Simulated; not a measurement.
Starting structure of a cell relaxation (symmetry kept):

```cif
data_structure
_symmetry_space_group_name_H-M 'P 1'
_symmetry_Int_Tables_number 1
_cell_length_a 3.7651
_cell_length_b 3.7651
_cell_length_c 3.7651
_cell_angle_alpha 90.000
_cell_angle_beta 90.000
_cell_angle_gamma 90.000
_cell_volume 53.37
loop_
_atom_site_label
_atom_site_type_symbol
_atom_site_fract_x
_atom_site_fract_y
_atom_site_fract_z
_atom_site_occupancy
Zn1 Zn 0.00000 0.00000 0.00000 1
Ni1 Ni 0.00000 0.50000 0.50000 1
Ni2 Ni 0.50000 0.50000 0.00000 1
Ni3 Ni 0.50000 0.00000 0.50000 1
N1 N 0.50000 0.50000 0.50000 1
```

Theory: DFT PBE+D3(BJ), scalar-relativistic, plane waves, PAW.

Plane waves to 420 eV, a k mesh through Γ of 10×10×10 on the computed 5-atom cell and Gaussian smearing (0.10 eV); no spin polarisation.

Q: What does it relax to?

A: The volume drops by 0.32 Å³/atom to 10.35 Å³/atom, and the energy falls by 6.1 meV/atom. Final structure:
```
Zn Ni N
1.0
     3.72706    0.00000    0.00000
     0.00000    3.72706    0.00000
     0.00000    0.00000    3.72706
Zn Ni N
1 3 1
Direct
  0.00000 0.00000 0.00000
  0.00000 0.50000 0.50000
  0.50000 0.50000 0.00000
  0.50000 0.00000 0.50000
  0.50000 0.50000 0.50000
```

Cost: 1 run of about 0.71 core-minutes, on Arm Neoverse V1 (shared hosts).